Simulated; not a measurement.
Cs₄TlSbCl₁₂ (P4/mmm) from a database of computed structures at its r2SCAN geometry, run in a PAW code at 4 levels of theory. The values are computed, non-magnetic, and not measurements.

The PBE+SOC input:
```yaml
crystal:
  lattice:
    - [7.4686415129, 0.0, 0.0]
    - [0.0, 7.4686415129, 0.0]
    - [0.0, 0.0, 10.4766414217]
  atoms:
    - { symbol: Cs, position: [0.5, 0.0, 0.7740872507] }
    - { symbol: Cs, position: [0.0, 0.5, 0.2259127493] }
    - { symbol: Cs, position: [0.5, 0.0, 0.2259127493] }
    - { symbol: Cs, position: [0.0, 0.5, 0.7740872507] }
    - { symbol: Tl, position: [0.0, 0.0, 0.0] }
    - { symbol: Sb, position: [0.5, 0.5, 0.5] }
    - { symbol: Cl, position: [0.0, 0.0, 0.7491238145] }
    - { symbol: Cl, position: [0.5, 0.5, 0.2713241519] }
    - { symbol: Cl, position: [0.7270244918, 0.7270244918, 0.5] }
    - { symbol: Cl, position: [0.246923291, 0.246923291, 0.0] }
    - { symbol: Cl, position: [0.7270244918, 0.2729755082, 0.5] }
    - { symbol: Cl, position: [0.246923291, 0.753076709, 0.0] }
    - { symbol: Cl, position: [0.0, 0.0, 0.2508761855] }
    - { symbol: Cl, position: [0.5, 0.5, 0.7286758481] }
    - { symbol: Cl, position: [0.2729755082, 0.2729755082, 0.5] }
    - { symbol: Cl, position: [0.753076709, 0.753076709, 0.0] }
    - { symbol: Cl, position: [0.2729755082, 0.7270244918, 0.5] }
    - { symbol: Cl, position: [0.753076709, 0.246923291, 0.0] }
kpoints:
  mp_grid: { grid: [4, 4, 4] }
  band_path:
    path:
      - [0.0, 0.0, 0.0]
      - [0.0, 0.5, 0.0]
      - [0.5, 0.5, 0.0]
      - [0.0, 0.0, 0.5]
      - [0.0, 0.5, 0.5]
      - [0.5, 0.5, 0.5]
    npoints: 1
hamiltonian:
  xc: pbe
scf:
  occupations: { method: fermi_dirac, width: 0.02 }
  n_extra_bands: 16
magnetization:
  noncollinear: true
  spin_orbit: true
output:
  forces: true
  stress: true
  eigenvalues: true
```

Main results, then, where recorded, the levels near the gap in eV from the Fermi energy (columns number the bands from 0), one row a point of the path (Γ, X, M, Z, R, A):
```
Crystal: 18 atoms, lattice volume = 584.393 Å³
Symmetry: 16 space group operations + 16 with time reversal
Magnetic group: BNS 123.340 (UNI 1000)
```
```
Basis set: ecut = 420 eV, 11467 PW (Γ)
k-points: 18 of 64
SCF 1 converged in 10 iterations: F = -53645.050984 eV  dr2 = 9.58e-8
Free energy (F): -53645.050984 eV
Fermi energy:    2.997651 eV
--- Forces (eV/Å), atoms counted from 1 ---
  atom   1  Cs      0.00000      0.00000      0.01598
  atom   2  Cs      0.00000      0.00000    -0.01598
  atom   3  Cs      0.00000      0.00000    -0.01598
  atom   4  Cs      0.00000      0.00000      0.01598
  atom   5  Tl      0.00000      0.00000      0.00000
  atom   6  Sb      0.00000      0.00000      0.00000
  atom   7  Cl      0.00000      0.00000    -0.11897
  atom   8  Cl      0.00000      0.00000    -0.24133
  atom   9  Cl      0.17898      0.17898      0.00000
  atom  10  Cl      0.07913      0.07913      0.00000
  atom  11  Cl      0.17898    -0.17898      0.00000
  atom  12  Cl      0.07913    -0.07913      0.00000
  atom  13  Cl      0.00000      0.00000      0.11897
  atom  14  Cl      0.00000      0.00000      0.24133
  atom  15  Cl    -0.17898    -0.17898      0.00000
  atom  16  Cl    -0.07913    -0.07913      0.00000
  atom  17  Cl    -0.17898      0.17898      0.00000
  atom  18  Cl    -0.07913      0.07913      0.00000
--- Stress (GPa, compression-positive) ---
        1.222508       0.000000       0.000000
        0.000000       1.222508       0.000000
        0.000000       0.000000       1.211558
  P = ⅓ Tr σ = 1.2189 GPa (12.189 kbar)
```

With PBE+SOC the gap is 0.90 eV and direct, at Γ.

Q: In the first input these blocks are replaced (the band path and keys that only write files left aside):
```yaml
hamiltonian:
  xc: r2scan
scf:
  occupations: { method: fixed }
  n_extra_bands: 8
```
(magnetization left out)
What comes out?

A:
```
Basis set: ecut = 500 eV, 14783 PW (Γ)
k-points: 18 of 64
SCF 1 converged in 8 iterations: F = -53732.421489 eV  dr2 = 3.62e-8
Free energy (F): -53732.421489 eV
Fermi energy:    2.163020 eV
--- Forces (eV/Å), atoms counted from 1 ---
  atom   1  Cs      0.00000      0.00000      0.00017
  atom   2  Cs      0.00000      0.00000    -0.00017
  atom   3  Cs      0.00000      0.00000    -0.00017
  atom   4  Cs      0.00000      0.00000      0.00017
  atom   5  Tl      0.00000      0.00000      0.00000
  atom   6  Sb      0.00000      0.00000      0.00000
  atom   7  Cl      0.00000      0.00000    -0.00187
  atom   8  Cl      0.00000      0.00000      0.00289
  atom   9  Cl      0.00096      0.00096      0.00000
  atom  10  Cl      0.00015      0.00015      0.00000
  atom  11  Cl      0.00096    -0.00096      0.00000
  atom  12  Cl      0.00015    -0.00015      0.00000
  atom  13  Cl      0.00000      0.00000      0.00187
  atom  14  Cl      0.00000      0.00000    -0.00289
  atom  15  Cl    -0.00096    -0.00096      0.00000
  atom  16  Cl    -0.00015    -0.00015      0.00000
  atom  17  Cl    -0.00096      0.00096      0.00000
  atom  18  Cl    -0.00015      0.00015      0.00000
--- Stress (GPa, compression-positive) ---
        0.000917       0.000000       0.000000
        0.000000       0.000917       0.000000
        0.000000       0.000000      -0.004530
  P = ⅓ Tr σ = -0.0009 GPa (-0.009 kbar)
```
```tsv
band_71	band_72	band_73	band_74	band_75	band_76
-0.328	-0.166	0.000	1.234	2.984	5.394
-0.343	-0.317	-0.116	1.507	3.160	5.253
-0.324	-0.324	-0.194	1.632	3.389	5.665
-0.387	-0.166	0.000	1.373	2.907	5.436
-0.346	-0.235	-0.116	1.498	3.197	5.157
-0.366	-0.366	-0.174	1.631	3.424	5.633
```
r2SCAN gives a direct gap of 1.23 eV at Γ. The mean stress is close to zero (0.00 GPa).

Q: In the first input these blocks are replaced (the band path and keys that only write files left aside):
```yaml
kpoints:
  mp_grid: { grid: [2, 2, 2] }
hamiltonian:
  xc: hse06
scf:
  occupations: { method: fixed }
  n_extra_bands: 8
```
(magnetization left out)
What comes out?

A:
```
Basis set: ecut = 420 eV, 11467 PW (Γ)
k-points: 6 of 8
SCF 1 stopped early in 6 iterations: F = -53589.750642 eV  dr2 = 1.32e-5
Exchange kernel: α = 0.2500, screened, ω = 0.2079 Å⁻¹, Wigner–Seitz truncation, v(0) = 1033.3613 eV·Å³, q-mesh 2×2×2
SCF 2 stopped early in 7 iterations: F = -53625.849656 eV  dr2 = 2.47e-6
hybrid outer 1: dexx = +3.691e-2 eV, tail = 8.46e-5 eV
SCF 3 converged in 5 iterations: F = -53625.849224 eV  dr2 = 1.40e-9
hybrid outer 2: dexx = +9.002e-7 eV, tail = 1.59e-8 eV, Δε = 2.32e-3 eV, ΔF = 4.26e-3 eV/Å
Free energy (F): -53625.849225 eV
Fermi energy:    1.721929 eV
--- Forces (eV/Å), atoms counted from 1 ---
  atom   1  Cs      0.00000      0.00000      0.03803
  atom   2  Cs      0.00000      0.00000    -0.03803
  atom   3  Cs      0.00000      0.00000    -0.03803
  atom   4  Cs      0.00000      0.00000      0.03803
  atom   5  Tl      0.00000      0.00000      0.00000
  atom   6  Sb      0.00000      0.00000      0.00000
  atom   7  Cl      0.00000      0.00000      0.13338
  atom   8  Cl      0.00000      0.00000      0.22618
  atom   9  Cl    -0.14800    -0.14800      0.00000
  atom  10  Cl    -0.10439    -0.10439      0.00000
  atom  11  Cl    -0.14800      0.14800      0.00000
  atom  12  Cl    -0.10439      0.10439      0.00000
  atom  13  Cl      0.00000      0.00000    -0.13338
  atom  14  Cl      0.00000      0.00000    -0.22618
  atom  15  Cl      0.14800      0.14800      0.00000
  atom  16  Cl      0.10439      0.10439      0.00000
  atom  17  Cl      0.14800    -0.14800      0.00000
  atom  18  Cl      0.10439    -0.10439      0.00000
--- Stress (GPa, compression-positive) ---
        0.123406       0.000000       0.000000
        0.000000       0.123406       0.000000
        0.000000       0.000000       0.064508
  P = ⅓ Tr σ = 0.1038 GPa (1.038 kbar)
```
```tsv
band_71	band_72	band_73	band_74	band_75	band_76
-0.421	-0.303	0.000	1.948	3.740	6.103
-0.463	-0.331	-0.161	2.245	3.920	5.960
-0.468	-0.468	-0.199	2.383	4.167	6.422
-0.440	-0.303	0.000	2.093	3.646	6.155
-0.462	-0.251	-0.160	2.239	3.963	5.842
-0.511	-0.511	-0.183	2.384	4.208	6.384
```
With HSE06 the gap is 1.95 eV and direct, at Γ. The mean stress, +0.1 GPa, is small, and the program warns that its thresholds are loose for a hybrid's stress.

Q: In the first input these blocks are replaced (the band path and keys that only write files left aside):
```yaml
kpoints:
  mp_grid: { grid: [2, 2, 2] }
hamiltonian:
  xc: pbe0
scf:
  occupations: { method: fixed }
  n_extra_bands: 8
```
(magnetization left out)
What comes out?

A:
```
Basis set: ecut = 420 eV, 11467 PW (Γ)
k-points: 6 of 8
SCF 1 stopped early in 6 iterations: F = -53589.751986 eV  dr2 = 1.32e-5
Exchange kernel: α = 0.2500, full range, Wigner–Seitz truncation, v(0) = 9462.7315 eV·Å³, q-mesh 2×2×2
SCF 2 stopped early in 6 iterations: F = -53620.685599 eV  dr2 = 1.62e-5
hybrid outer 1: dexx = +5.568e-2 eV, tail = 1.25e-4 eV
SCF 3 converged in 6 iterations: F = -53620.685279 eV  dr2 = 1.11e-9
hybrid outer 2: dexx = +2.419e-6 eV, tail = 2.85e-8 eV, Δε = 1.66e-3 eV, ΔF = 6.81e-3 eV/Å
Free energy (F): -53620.685279 eV
Fermi energy:    1.334019 eV
--- Forces (eV/Å), atoms counted from 1 ---
  atom   1  Cs      0.00000      0.00000      0.04471
  atom   2  Cs      0.00000      0.00000    -0.04471
  atom   3  Cs      0.00000      0.00000    -0.04471
  atom   4  Cs      0.00000      0.00000      0.04471
  atom   5  Tl      0.00000      0.00000      0.00000
  atom   6  Sb      0.00000      0.00000      0.00000
  atom   7  Cl      0.00000      0.00000      0.14677
  atom   8  Cl      0.00000      0.00000      0.24344
  atom   9  Cl    -0.16091    -0.16091      0.00000
  atom  10  Cl    -0.11160    -0.11160      0.00000
  atom  11  Cl    -0.16091      0.16091      0.00000
  atom  12  Cl    -0.11160      0.11160      0.00000
  atom  13  Cl      0.00000      0.00000    -0.14677
  atom  14  Cl      0.00000      0.00000    -0.24344
  atom  15  Cl      0.16091      0.16091      0.00000
  atom  16  Cl      0.11160      0.11160      0.00000
  atom  17  Cl      0.16091    -0.16091      0.00000
  atom  18  Cl      0.11160    -0.11160      0.00000
--- Stress (GPa, compression-positive) ---
        0.053970       0.000000       0.000000
        0.000000       0.053970       0.000000
        0.000000       0.000000      -0.003555
  P = ⅓ Tr σ = 0.0348 GPa (0.348 kbar)
```
```tsv
band_71	band_72	band_73	band_74	band_75	band_76
-0.425	-0.311	0.000	2.686	4.486	6.859
-0.471	-0.334	-0.163	2.992	4.666	6.716
-0.478	-0.478	-0.199	3.133	4.918	7.184
-0.445	-0.311	0.000	2.837	4.387	6.914
-0.470	-0.252	-0.163	2.987	4.712	6.595
-0.522	-0.522	-0.182	3.134	4.960	7.144
```
With PBE0 the gap is 2.69 eV and direct, at Γ. The mean stress, 0.0 GPa, is small, and the program warns that its thresholds are loose for a hybrid's stress.

The hybrids run on coarser meshes, which limits their stresses and small splittings of levels.

Totals of different functionals, or with and without spin-orbit coupling, can't be compared.

Only the levels marked +SOC include spin-orbit coupling.

The meshes of the hybrids are coarse, so their gaps aren't converged to the digits shown.

Run times: 7 timed runs behind this (inputs of 18 atoms) needed 5.1 to 76 s of wall time each (median 10 s), on one NVIDIA H100 GPU, with 4 threads of AMD EPYC 7R13 (Zen 3). Among them: r2SCAN single point, 5.1 s; PBE band structure, 5.5 s; PBE relaxation, 10 s; r2SCAN relaxation, 19 s; HSE06 single point, 40 s; PBE0 single point, 76 s. Each time covers all that its run computed. The hosts were shared, so the times are rough. The program was a development build.
